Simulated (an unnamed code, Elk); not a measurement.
unnamed-code LAPW against Elk on RbAu

```
CELL_PARAMETERS angstrom
4.09800 0.00000 0.00000
0.00000 4.09800 0.00000
0.00000 0.00000 4.09800
ATOMIC_POSITIONS crystal
Rb 0.50000 0.50000 0.50000
Au 0.00000 0.00000 0.00000
```

Atom numbers follow the list: Rb1, Au2.

The cell is a measured one (Crystallography Open Database entry 1517938); the temperature and pressure of the measurement aren't taken into account, and nothing was relaxed.

No spin–orbit coupling, which matters for the heavy atoms here.

Levels of theory: DFT, PBE, all-electron LAPW, scalar-relativistic (unnamed code); DFT, PBE, all-electron APW+lo, Dirac cores, scalar-relativistic bands (Elk 11.2.3 with local patches).

For LAPW: a Γ-centred 9×9×9 k mesh, Fermi–Dirac smearing of 0.05 eV, basis error target 1 meV/atom, no spin polarisation. Elk uses a Γ-centred 8×8×8 k mesh, Fermi–Dirac smearing of 0.0816 eV, R·Kmax = 8 on the mean sphere radius, lmax = 10; local orbitals for empty d or f shells were added to the species files.

Levels are in eV from the valence-band top of each run, named by the unnamed code's filling and matched by band index.

Give the gap or its absence and band levels at some symmetry points as each program finds them.

Gap: 0.23 eV, indirect from R (0.5, 0.5, 0.5) to X (0, 0.5, 0) (so small a gap may close at points that the mesh and path miss).
```
                                         quantity  unnamed    Elk  difference
                                    band gap (eV)   0.229   0.259      +0.030
third level below zero at M (0.500, 0.500, 0.000)  -2.742  -2.717      +0.025
  highest filled level at M (0.500, 0.500, 0.000)  -1.326  -1.314      +0.012
    lowest empty level at M (0.500, 0.500, 0.000)   2.585   2.611      +0.026
     third empty level at M (0.500, 0.500, 0.000)   4.631   4.675      +0.044
third level below zero at R (0.500, 0.500, 0.500)  -2.299  -2.274      +0.025
    lowest empty level at R (0.500, 0.500, 0.500)   1.628   1.654      +0.026
third level below zero at X (0.000, 0.500, 0.000)  -2.624  -2.600      +0.024
  highest filled level at X (0.000, 0.500, 0.000)  -1.584  -1.571      +0.013
    lowest empty level at X (0.000, 0.500, 0.000)   0.229   0.259      +0.030
     third empty level at X (0.000, 0.500, 0.000)   4.883   4.907      +0.024
```

How closely do the listed levels (all under 8 eV) agree, and where least?

On average within 25 meV; the largest difference is 44 meV, for the third empty level at M (0.500, 0.500, 0.000). Mesh, smearing or basis can differ between the runs, so the differences give a measure of numerical error and don't rank the programs.

Wall-clock times with 2 atoms in the input: unnamed code, 13 s, on one thread of Arm Neoverse V2. The hosts were shared, and the unnamed code was a development build.
